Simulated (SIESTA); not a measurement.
BW:

```
W B
1.0
     1.58091   -4.24112    0.00000
     1.58091    4.24112    0.00000
     0.00000    0.00000    3.09513
W B
2 2
Direct
  0.14461 0.85539 0.25000
  0.85539 0.14461 0.75000
  0.43898 0.56102 0.25000
  0.56102 0.43898 0.75000
```

The cell comes from a database or a generator and needn't be the stable form of this composition.

Base run:

| Quantity | Value |
| --- | --- |
| Program | SIESTA 5.4.2 |
| Functional | PBEsol |
| Potentials or basis | PseudoDojo 0.4 standard (PBEsol files) |
| Basis | DZP (energy shift 0.003 Ry; two zetas on semicore shells) |
| Grid cutoff | 800 Ry |
| Energy shift | 0.003 Ry |
| k mesh | 7 × 7 × 7 |
| Occupations | fermi-dirac, width 0.05 eV |
| Spin | no spin polarisation |

Its results: band gap on the k mesh none (metal or under the smearing width); pressure 0.0 GPa; largest force 0.133 eV/Å.

Q: The run is repeated on the same cell with these changes: potentials or basis from PseudoDojo 0.4 standard (PBEsol files) to PseudoDojo 0.4 standard (PBEsol files, fully relativistic); spin from no spin polarisation to non-collinear spin, zero start, spin-orbit coupling. What comes out?

A: Band gap on the k mesh none (metal or under the smearing width); pressure -3.8 GPa; net moment 0.00 μB per cell; largest force 0.154 eV/Å.

Caveats: short orbitals over semicore shells can move pressures by several GPa; the basis of atomic orbitals isn't converged, which shifts pressures, moduli and gaps; spin-orbit coupling is left out, which moves the levels of the heavy elements (some runs).

Wall time of the runs with 4 atoms in the input: PBEsol band structure, 6.2 min; PBEsol band structure with spin-orbit coupling, 21 min. They ran on one thread of Arm Neoverse V1. Launch command of the longer: `siesta BW.fdf > BW.out 2>&1`. The times give a sense of scale, and aren't a controlled comparison. The hosts were shared, so the times are rough.
